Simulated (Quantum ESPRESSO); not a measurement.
TiPd:

```
Pd Ti
1.0
     2.81471    0.00000    0.00000
     0.00000    2.81471    0.00000
     0.00000    0.00000    3.86576
Pd Ti
1 1
Cartesian
  1.4074 1.4074 1.9329
  0.0000 0.0000 0.0000
```

The cell comes from a database or a generator and needn't be the stable form of this composition.

| Property | Result |
| --- | --- |
| Program | Quantum ESPRESSO 7.5 |
| Task | relaxation of cell and atoms |
| Functional | PBEsol |
| Dispersion | D4 |
| Potentials or basis | GBRV 1.5 PBEsol |
| Cutoff | 612 eV |
| Density cutoff | 4898 eV |
| k mesh | 9 × 9 × 7 |
| Occupations | fermi-dirac, width 0.05 eV |
| Spin | no spin polarisation |

At the start: pressure -5.9 GPa; volume 15.31 Å³/atom.

Q: Where does the relaxation end?

A: Over 10 steps the energy falls by 9.6 meV/atom and the volume is 14.79 Å³/atom (-3.4 %); space group P4/mmm (No. 123, to 0.05 Å).

The path:
| step | energy change (eV) | largest force (eV/Å) | pressure (GPa) | volume (Å³) |
| --- | --- | --- | --- | --- |
| 1 | 0.0000 | 0.0000 | -5.93 | 30.63 |
| 2 | -0.0083 | 0.0000 | -4.59 | 30.37 |
| 3 | -0.0173 | 0.0000 | -2.07 | 29.91 |
| 4 | -0.0182 | 0.0000 | 1.19 | 29.38 |
| 5 | -0.0183 | 0.0000 | 1.11 | 29.39 |
| 6 | -0.0185 | 0.0000 | 0.96 | 29.42 |
| 7 | -0.0187 | 0.0000 | 0.75 | 29.45 |
| 8 | -0.0189 | 0.0000 | 0.49 | 29.49 |
| 9 | -0.0191 | 0.0000 | 0.21 | 29.54 |
| 10 | -0.0191 | 0.0000 | -0.08 | 29.59 |

Final structure:
```
Pd Ti
1.0
     2.78514    0.00000    0.00000
     0.00000    2.78514    0.00000
     0.00000    0.00000    3.81401
Pd Ti
1 1
Direct
  0.50000 0.50000 0.50000
  0.00000 0.00000 0.00000
```

Caveat: pairwise dispersion overbinds metals, which lowers pressure and volume.

Timing: the PBEsol+D4 cell relaxation behind this (2 atoms in its input) needed 3.2 min (wall time) on 2 MPI ranks of Arm Neoverse V1. The host was shared with other jobs, which can slow a run.
